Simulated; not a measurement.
The cell is the one relaxed in the Materials Project (mp-1018049), not relaxed further here; entries there can be hypothetical.

Input and log of a run on LaN: DFT, PBE, PAW with the program's default frozen-core files, scalar-relativistic.

Command: `dft run input.yaml --threads 1 --pin off --max-ram 4096MiB --backend cpu --events-out ev --progress --plain --runs-dir out` The run took 32 s on 1 thread of Arm Neoverse V1, with other jobs on the host.

```yaml
crystal:
  lattice:
    - [4.458485, 0.0, 0.0]
    - [0.0, 4.458485, 0.0]
    - [0.0, 0.0, 3.756109]
  atoms:
    - { symbol: La, position: [0.5, 0.0, 0.26149] }
    - { symbol: La, position: [0.0, 0.5, 0.73851] }
    - { symbol: "N", position: [0.5, 0.5, 0.0] }
    - { symbol: "N", position: [0.0, 0.0, 0.0] }
kpoints:
  mp_grid: { grid: [7, 7, 8] }
  band_path:
    path:
      - [0.0, 0.0, 0.0]
      - [0.0, 0.5, 0.0]
      - [0.5, 0.5, 0.0]
      - [0.0, 0.0, 0.0]
      - [0.0, 0.0, 0.5]
      - [0.0, 0.5, 0.5]
      - [0.5, 0.5, 0.5]
      - [0.0, 0.0, 0.5]
      - [0.0, 0.5, 0.0]
    npoints: 14
scf:
  occupations: { method: fermi_dirac, width: 0.01 }
hamiltonian:
  xc: pbe
  pseudopotentials: { kind: paw }
output:
  forces: true
  stress: true
  eigenvalues: true
  efg: { contact_densities: true }
  populations: true
  bader: true
  dos: { projected: true, de: 0.2, e_range: [-14, 8] }
  write_density: true
  write_potential: true
  elf: true
  volumetric_format: npy
```

The log:

```
La: projections on atomic orbitals take those of the free atom [Kr 4d10] 4f0 5s2 5p6 5d1 6s2, of charge +0.00 (hamiltonian.pseudopotentials.projection_atoms); the dataset's partial waves leave at most 1.9e-5 of an orbital's norm unspanned inside its sphere
La: output.efg is read without spin–orbit coupling, which moves field gradients at and beside such atoms by some per cent and up to a factor of two; PAW files take it under magnetization.noncollinear and magnetization.spin_orbit
Engine: dft
Pseudopotentials: kind: paw
Pseudopotential: La, paw, valence charge 11, recommended cutoff 420 eV (normal)
Pseudopotential: N, paw, valence charge 5, recommended cutoff 420 eV (normal)
Functional definition: PBE
  parameter kappa = 0.804
  parameter beta = 0.06672455060314922
  exchange = pbe_x(kappa = kappa, mu = beta*pi^2/3)
  correlation = pbe_c(beta = beta)
Crystal: 4 atoms, lattice volume = 74.664 Å³
Basis set: ecut = 420 eV, 1469 PW (Γ), exchange–correlation on 60×60×54 points (8 copies of the dense FFT grid, shifted against one another)
Bands: 20, of which v1, the nominal top of the filled ones, is band 16 counted from 1 (15 counted from 0)
Symmetry: 16 space group operations
Space group: P4/nmm (ITA 129), of the structure as read, at distance tolerance 4.2e-5 Å
k-points: 50 of 392
Non-local potential: La, projectors of the file, l = 0: 3, l = 1: 2, l = 2: 2, l = 3: 3
Non-local potential: N, projectors of the file, l = 0: 2, l = 1: 2, l = 2: 1
PAW form: soft (Blöchl's): semilocal exchange-correlation on the pseudo side does not see the compensation charge
PAW one-centre angular grid: La, 590 points (default); XC on 64 Gauss nodes
PAW one-centre angular grid: N, 110 points (default); XC on 64 Gauss nodes
Initial density: superposition of atomic densities (neutral atoms: chi_scale 0, normalization atom), corrected by the library's trained network
Initial wavefunctions: pseudopotential atomic-orbital guess
Functional: x = pbe(κ = 0.804, μ = 0.2195149727645171), c = pbe(β = 0.06672455060314922)
SCF iter   1: F=—  HF=-13272.882849 eV  |F-HF|=—  |Δ(HF+E_count)|=         —  Δρ=4.81e-3  dr2=1.15e-2  ethr=1.77e-3  ⟨swp⟩=6.2  Hψ=4974  notcnv=0
preconditioner: auto → Resta (q_TF=auto, 2.369 Å⁻¹)  ε∞=4.8  [insulator: Δε(μ)=1.750 eV  Ē_g=11.597 eV  σ=0.010 eV  W_gap=1.00  n_scr=18 (ndim 8)  ℏωp=22.7 eV  f_vac=0.000  D(μ)=0.00/eV (n_scr^D=0)  ε∞_Penn≈4.8]
SCF iter   2: F=—  HF=-13272.881811 eV  |F-HF|=—  |Δ(HF+E_count)|=   1.04e-3  Δρ=2.63e-3  dr2=3.40e-3  ethr=3.59e-5  ⟨swp⟩=3.2  Hψ=2498  notcnv=0
SCF iter   3: F=—  HF=-13272.882485 eV  |F-HF|=—  |Δ(HF+E_count)|=   6.75e-4  Δρ=1.25e-3  dr2=1.19e-3  ethr=1.06e-5  ⟨swp⟩=3.0  Hψ=1671  notcnv=0
SCF iter   4: F=—  HF=-13272.882649 eV  |F-HF|=—  |Δ(HF+E_count)|=   1.64e-4  Δρ=2.34e-4  dr2=3.88e-5  ethr=3.73e-6  ⟨swp⟩=2.6  Hψ=1747  notcnv=0
SCF iter   5: F=—  HF=-13272.882689 eV  |F-HF|=—  |Δ(HF+E_count)|=   3.96e-5  Δρ=4.16e-5  dr2=1.21e-6  ethr=1.21e-7  ⟨swp⟩=2.6  Hψ=1802  notcnv=0
SCF iter   6: F=-13272.882690 eV  HF=-13272.882690 eV  |F-HF|=6.40e-8  |Δ(HF+E_count)|=   7.52e-7  Δρ=9.48e-6  dr2=4.04e-8  ethr=3.13e-10  ⟨swp⟩=7.4  Hψ=7382  notcnv=0
SCF 1 converged in 6 iterations: F = -13272.882690 eV  dr2 = 4.04e-8
  greatest PAW one-centre occupation: 0.971 electrons in one spin orbital (limit 2), on the La atom at site 1 (counted from 0), in its partial waves of l = 0
NSCF: frozen V_eff on 113 k-points
SCF converged after 6 iterations
Free energy (F): -13272.882690 eV
Harris-Foulkes:  -13272.882690 eV  (|F-HF|=6.40e-8)
Internal energy: -13272.882690 eV  (E = F + TS)
E sigma→0 (E₀):  -13272.882690 eV
Fermi energy:    12.618632 eV
--- Per-component energies (eV) ---
  E_band       = 7.162091
  E_kinetic    = 645.587275
  E_local      = -906.125959  (includes V_loc(G=0)·N_el)
  E_nonlocal   = 284.634227
  E_hartree    = 299.642755
  E_xc         = -401.005707
  E_vxc        = -450.743622  (∫ρ·V_xc dr)
  E_paw        = -11087.802647  (= ΣΔE_a)
  E_vpaw       = -165.476520  (= ΣTr[D̂ρ^β])
  E_aug_tail   = 0.000178  (compensation charges beyond the density's cutoff)
  E_ewald      = -2107.812814
  E_smearing   = -0.000000  (= −TS)
  E_closure    = -0.000000  (closes the sum)
  Σ components = -13272.882690   (vs F -13272.882690, Δ=0.00e0)
--- Forces (eV/Å), atoms counted from 1 ---
  atom   1  La    -0.00000000     0.00000000    -0.02193449
  atom   2  La     0.00000000     0.00000000     0.02193449
  atom   3  N      0.00000000     0.00000000     0.00000000
  atom   4  N     -0.00000000     0.00000000    -0.00000000
  max |Σ_I F_I| component: 1.18e-16 eV/Å
--- Stress (GPa, compression-positive) ---
       -0.119780       0.000000       0.000000
        0.000000      -0.119780       0.000000
        0.000000       0.000000       0.099487
  P = ⅓ Tr σ = -0.0467 GPa (-0.467 kbar)
--- PAW observables at the nuclei: V_zz in 10²¹ V/m², potentials from the cell's mean, atoms counted from 1 ---
  atom   1  La V_zz =   +17.626310   η = 0.0000   by run symmetry: allowed
            electrostatic potential = -9878.936612 V   contact ρ = 2247076.563727 e/Å³
  atom   2  La V_zz =   +17.626310   η = 0.0000   by run symmetry: allowed
            electrostatic potential = -9878.936612 V   contact ρ = 2247076.563727 e/Å³
  atom   3  N  V_zz =    +1.799781   η = 0.0000   by run symmetry: allowed
            electrostatic potential = -521.879884 V   contact ρ = 1417.408404 e/Å³
  atom   4  N  V_zz =    +1.799781   η = 0.0000   by run symmetry: allowed
            electrostatic potential = -521.879884 V   contact ρ = 1417.408404 e/Å³
--- Band table (eV; the first three rows and the last of 50) ---
  k-point 0: bands = ["-19.5314", "-19.1310", "-3.8312", "-3.8312", "-3.7242", "-2.6398", "-2.6398", "-2.5694", "-0.4921", "0.3017", "8.9230", "10.6003", "10.6003", "10.6709", "11.5146", "11.5146", "13.4749", "13.5551", "14.3276", "15.0797"]
  k-point 1: bands = ["-19.5070", "-19.1360", "-3.8355", "-3.7776", "-3.7776", "-2.7510", "-2.6724", "-2.6724", "-0.4642", "0.4301", "9.0127", "10.3159", "10.4343", "10.4343", "11.3946", "11.3946", "13.5670", "13.7451", "14.6266", "15.0335"]
  k-point 2: bands = ["-19.4410", "-19.1549", "-4.0867", "-3.6270", "-3.6270", "-3.1437", "-2.7728", "-2.7728", "-0.3950", "0.6967", "9.0932", "9.6400", "10.1200", "10.1200", "11.0527", "11.0527", "13.8234", "14.2020", "15.0849", "15.0935"]
  k-point 49: bands = ["-19.2330", "-19.2326", "-4.4688", "-4.3401", "-3.8368", "-3.6111", "-3.3711", "-3.2640", "1.8192", "1.8358", "9.7336", "10.0973", "10.1588", "10.5233", "10.8337", "11.0452", "14.5567", "14.5856", "14.5959", "14.8460"]
--- Löwdin populations: 4 sites ---
  site symbol       q [e]
     0     La     10.4451
     1     La     10.4451
     2      N      5.5267
     3      N      5.5267
  spilling = 0.001766 (of n_electrons = 32.000000)
--- Bader charges: 4 sites ---
  site symbol  charge [e]  shift [e]
     0     La      1.6451     0.0003
     1     La      1.6451     0.0003
     2      N     -1.6451     0.0003
     3      N     -1.6451     0.0003
  estimated error of the sums over rays = 2.5e-4 e
```
